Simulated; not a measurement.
# NbW: the effect of functional

Crystal: NbW.

```
W Nb
1.0
     1.59557   -2.24290    0.00000
     1.59557    2.24290    0.00000
     0.00000    0.00000    4.53635
W Nb
1 1
Cartesian
  1.5956 0.0000 2.2682
  0.0000 0.0000 0.0000
```

The cell comes from a database or a generator and needn't be the stable form of this composition.

The cell isn't the ideal one: volume scaled by 0.96.

Alike in all runs:

| Item | Value |
| --- | --- |
| Program | unnamed code |
| Task | single point |
| Potentials or basis | built-in PAW |
| k mesh | 10 × 10 × 6 |
| Occupations | fermi-dirac, width 0.05 eV |
| Spin | no spin polarisation |

| functional | cutoff | pressure (GPa) |
| --- | --- | --- |
| LDA | 420 eV (not typed: the program's choice for these potentials) | ? |
| PBEsol | 420 eV (not typed: the program's choice for these potentials) | 3.1 |
| r2SCAN | 500 eV (not typed: the program's choice for these potentials) | 8.2 |

Question: What does the run with functional LDA give?

Answer: Pressure -1.9 GPa.

Caveats: the PAW data sets come from PBE, with cores solved anew for the run's functional, which leaves a small shift of forces and pressure.

Runs at the PBE level aren't shown here.

Wall times with 2 atoms in the input: PBEsol single point, 3.5 s; LDA single point, 4.1 s; r2SCAN single point, 8.3 s. They ran on one thread of Intel Xeon at 2.3 GHz. Each time covers all that its run computed. The hosts were shared, and the program was a development build.
